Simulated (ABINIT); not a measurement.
Runs of ABINIT 10.8.3 (patched build) on BaC2. Symmetry: I4/mmm, No. 139, tetragonal system. The conventional cell has a = 4.407 Å, b = 4.407 Å, c = 7.269 Å, α = 90.00°, β = 90.00°, γ = 90.00°. Ba (site symmetry 4/mmm) has 10 C at 3.00 to 3.18 Å as nearest neighbours. C (site symmetry 4mm) has 1 C at 1.26 Å as nearest neighbours. The cell comes from a database or a generator and needn't be the stable form of this composition.

```tsv
task	level	potentials or basis	cell	cutoff (eV)	fine-grid cutoff	gap on the mesh (eV)	pressure (GPa)	largest force (eV/Å)
band structure	LDA	JTH PAW LDA v2.0	as given	517	1034.03 eV	1.50	(b)	0.55
band structure	PBEsol	PseudoDojo NC SR PBEsol v0.4.1 standard	as given	1116	-	1.56	(a)	0.08
band structure	r2SCAN	JTH PAW PBE v2.0	as given	626	1224.51 eV	1.87	0.1	(c)
single point	PBEsol	PseudoDojo NC SR PBEsol v0.4.1 standard	atoms moved at random, drawn with an rms of 0.05 Å	1116	-	1.57	-1.5	0.50
```

Alike in all rows: no spin polarisation; k mesh 9 × 9 × 9; smearing fermi-dirac 0.05 eV.

Q: Fill in the values left out.

A: (a) -2.0; (b) -3.8; (c) 0.52.

Caveats: spin-orbit coupling is left out, which moves the levels of the heavy elements; this set's barium file shifts pressures by 1.5 GPa and gaps by 0.1 eV against other sets (some runs); the atomic spheres overlap (some runs); this set's barium file shifts pressures by 1 GPa against other sets (some runs); this release of the barium file is off (some runs); the PAW data sets were made with another functional, which shifts forces and pressure a little (some runs).

A k mesh can miss the band edges, and the runs leave out spin-orbit coupling on Ba.

Wall-clock times with 3 atoms in the input: LDA band structure, 31 s; PBEsol band structure, 2 min; r2SCAN band structure, 2.3 min; PBEsol single point, 5.2 min. They ran on 4 MPI ranks of Arm Neoverse V2. Launch command: `mpirun --bind-to none -np 4 abinit run.abi > log 2>&1`. Each time covers all that its run computed. The hosts were shared with other jobs.
